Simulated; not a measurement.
Bands of KHg2

```
K Hg
1.0
    -2.58000    4.05000    4.38500
     2.58000   -4.05000    4.38500
     2.58000    4.05000   -4.38500
K Hg
2 4
Direct
  0.29700 0.54700 0.75000
  0.70300 0.45300 0.25000
  0.10300 0.16300 0.94000
  0.72300 0.16300 0.56000
  0.27700 0.83700 0.44000
  0.89700 0.83700 0.06000
```

Atoms are numbered in the order listed.

The cell is COD entry 2310180, as deposited and not checked against the literature; nothing was relaxed.

Spin–orbit coupling is left out, though it moves levels of the heavy atoms by tenths of an eV or more.

Computed with an electronic-structure code, DFT, PBE, all-electron LAPW, scalar-relativistic.

Settings: a Γ-centred 5×7×7 k mesh, Fermi–Dirac smearing of 0.05 eV, basis error target 1 meV/atom, no spin polarisation; this mesh doesn't keep the crystal's whole symmetry, which leaves small spurious terms.

Points in fractions of the reciprocal vectors of this cell: Γ (0, 0, 0), X (0.5, 0.5, -0.5), F2 (0.337, 0.663, -0.337), Σ0 (-0.337, 0.337, 0.337), Y0 (0.463, -0.463, 0.463), U0 (0.537, 0.463, -0.463). The path joins them by straight lines in the order Γ–X–F2–Σ0–Γ–Y0–U0–X–Γ; legs that retrace an earlier one aren't tabulated. Energies are in eV from the Fermi level.

(1) Metal or insulator at this level of theory?

(2) Tabulate bands 80 to 86, counted from the lowest band of the run, along the path.

Results:

(1) No gap opens: metallic or semimetallic.

(2) 
```csv
k (1/Å),point,band 80,band 81,band 82,band 83,band 84,band 85,band 86
0.00,Γ,-3.89,-2.83,-1.25,-0.30,0.87,0.96,1.40
0.18,,-4.27,-2.18,-1.94,-0.14,0.81,0.84,1.06
0.36,,-4.70,-2.97,-0.96,-0.79,0.48,1.43,1.60
0.54,,-4.94,-3.92,-1.35,0.19,0.42,1.50,2.41
0.72,X,-5.01,-4.47,-1.56,0.08,1.29,1.39,3.15
0.82,,-4.99,-4.46,-1.51,-0.33,0.95,1.89,2.88
0.92,,-4.93,-4.47,-1.35,-0.94,0.25,2.34,2.72
1.01,,-4.81,-4.55,-1.39,-1.11,-0.53,1.80,2.42
1.11,F2,-4.77,-4.65,-1.55,-1.26,-0.80,1.32,1.94
1.32,,-4.70,-4.34,-2.14,-1.17,-0.19,1.08,1.22
1.53,,-4.70,-4.07,-2.68,-0.33,-0.18,1.06,1.08
1.74,,-4.70,-4.34,-2.14,-1.17,-0.19,1.08,1.22
1.95,Σ0,-4.77,-4.65,-1.55,-1.26,-0.80,1.32,1.94
2.15,,-4.26,-4.15,-2.52,-1.09,-0.07,0.58,1.06
2.36,,-3.53,-3.36,-3.14,-0.16,0.29,0.43,0.44
2.56,,-3.78,-3.02,-1.91,-0.16,0.52,0.59,0.99
2.77,Γ,-3.89,-2.83,-1.25,-0.30,0.87,0.96,1.40
2.95,,-4.09,-3.21,-0.81,0.08,0.55,1.39,1.50
3.12,,-4.45,-3.80,-0.09,0.28,0.31,1.59,1.96
3.30,,-4.77,-4.24,-0.79,0.15,0.61,1.75,2.45
3.48,Y0,-4.99,-4.45,-1.51,0.08,1.20,1.45,3.10
3.73,,-5.15,-3.57,-0.71,-0.14,0.25,1.80,2.20
3.97,,-5.33,-2.24,-1.74,0.30,0.49,1.62,1.62
4.22,,-5.15,-3.57,-0.71,-0.14,0.25,1.80,2.20
4.46,U0,-4.99,-4.45,-1.51,0.08,1.20,1.45,3.10
4.47,,-5.00,-4.46,-1.53,0.08,1.24,1.43,3.12
4.49,,-5.01,-4.46,-1.55,0.08,1.26,1.41,3.14
4.50,,-5.01,-4.46,-1.56,0.08,1.29,1.40,3.15
4.52,X,-5.01,-4.47,-1.56,0.08,1.29,1.39,3.15
```

Timing: the run behind this (6 atoms in its input) took 4.7 min of wall time on 2 threads (processor not recorded). The program was a development build.
